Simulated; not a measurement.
EuFe2As2, 5 atoms in the cell. Symmetry: Fmmm, No. 69, orthorhombic system. The conventional cell has a = 5.498 Å, b = 5.555 Å, c = 12.059 Å, α = 90.00°, β = 90.00°, γ = 90.00°. Eu (site symmetry mmm) has 8 As at 3.21 to 3.23 Å and 8 Fe at 3.59 Å as nearest neighbours. As (site symmetry mm2) has 4 Fe at 2.38 Å as nearest neighbours. Around Fe (site symmetry 222) lie 4 As at 2.38 Å. 

| Item | Value |
| --- | --- |
| Program | unnamed code |
| Task | relaxation of cell and atoms |
| Functional | PBE |
| Potentials or basis | built-in PAW |
| Cutoff | 420 eV (not typed: the program's choice for these potentials) |
| k mesh | 7 × 7 × 7 |
| Occupations | fermi-dirac, width 0.05 eV |
| Spin | collinear spin, ferromagnetic start |
| Starting moments | [7.0, 0.0, 0.0, 3.0, 3.0] μB |

Potentials or basis: built-in PAW.

The run is started by

```bash
$ dft run input.yaml --threads 2 --pin off --max-ram 5632MiB --backend cpu --events-out ev --progress --plain --runs-dir out
```

Hardware: 2 threads of Arm Neoverse V1, on a shared host.

Question: How long does it take, and how much memory?

Answer: Wall time 6.9 min on 2 threads of Arm Neoverse V1, with other jobs on the host, peak memory 0.98 GiB. Counts: scf iterations 141, plane waves 1647, k points 64, bands 56, ion steps 10.
